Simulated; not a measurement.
Space group Pm-3m (No. 221). a = 4.270 Å, b = 4.270 Å, c = 4.270 Å, α = 90.00°, β = 90.00°, γ = 90.00°
| atom | site | symmetry | x | y | z |
| --- | --- | --- | --- | --- | --- |
| Rb | 1a | m-3m | 0.0000 | 0.0000 | 0.0000 |
| V | 1b | m-3m | 0.5000 | 0.5000 | 0.5000 |
| F | 3c | 4/mm.m | 0.5000 | 0.5000 | 0.0000 |

Equation of state of this RbVF3 structure (not necessarily the ground state), with shape and atoms relaxed at each volume where symmetry leaves them free. Theory: DFT PBE+U, scalar-relativistic, plane waves, PAW.

Settings: cutoff 420 eV, Γ-centred mesh 6×6×6 on the computed 5-atom cell, Gaussian smearing of 0.02 eV; U_eff V 3.25 eV on the d shells (Löwdin-orthogonalised atomic orbitals); collinear spin.

```csv
V (Å³/atom),E − E(largest V) (meV/atom),P (GPa),gap on mesh (eV)
13.706,30.96,10.84,2.87
14.173,4.41,7.40,2.84
14.640,-12.77,4.51,2.81
15.108,-22.28,2.07,2.80
15.575,-25.26,0.02,2.78
16.042,-22.72,-1.71,2.77
16.509,-15.51,-3.17,2.77
17.132,0.00,-4.77,2.77
```

Task: Fit a third-order Birch–Murnaghan equation to E(V).

Result: V0 = 15.58 Å³/atom, B0 = 63 GPa, B0' = 4.7.

The state reached may not be the lowest one. The cell holds one magnetic atom, so it can only be ferromagnetic; an antiferromagnetic order may lie lower.

Symmetry holds off the tilts and polar distortions that many cubic perovskites undergo.

Cost: 8 runs of about 1.8 core-minutes in all, on Intel Xeon (Ice Lake) (shared hosts).